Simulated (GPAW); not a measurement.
InTe:

```
Te In
1.0
     0.00000    3.08000    3.08000
     3.08000    0.00000    3.08000
     3.08000    3.08000    0.00000
Te In
1 1
Direct
  0.50000 0.50000 0.50000
  0.00000 0.00000 0.00000
```

* Program: GPAW 26.7.0
* Task: relaxation of cell and atoms
* Functional: PBE
* Potentials or basis: GPAW PAW data sets (gpaw-data 1.2.1)
* Cutoff: 600 eV
* Basis: pw
* k mesh: 8 × 8 × 8
* Occupations: fermi-dirac, width 0.05 eV
* Spin: no spin polarisation

At the start: pressure 2.6 GPa; volume 29.22 Å³/atom.

Question: Where does the relaxation end?

Answer: Over 4 steps the energy falls by 13.6 meV/atom and the volume is 30.93 Å³/atom (+5.8 %); space group Fm-3m (No. 225, to 0.05 Å).

The path:
```csv
step,energy change (eV),largest force (eV/Å),pressure (GPa),volume (Å³)
1,0.0000,0.0000,2.64,58.44
2,-0.0090,0.0000,2.11,59.04
3,-0.0271,0.0000,0.14,61.65
4,-0.0273,0.0000,0.01,61.85
```

Final structure:
```
CELL_PARAMETERS angstrom
0.00000 3.13888 3.13888
3.13888 0.00000 3.13888
3.13888 3.13888 0.00000
ATOMIC_POSITIONS crystal
Te 0.50000 0.50000 0.50000
In 0.00000 0.00000 0.00000
```

Caveat: the real-space grid changes only in steps as the cell moves.

Run time: the PBE cell relaxation behind this (2 atoms in its input) needed 72 s of wall time on one thread of Intel Xeon Platinum 8375C (Ice Lake). The host was shared with other jobs, which can slow a run.
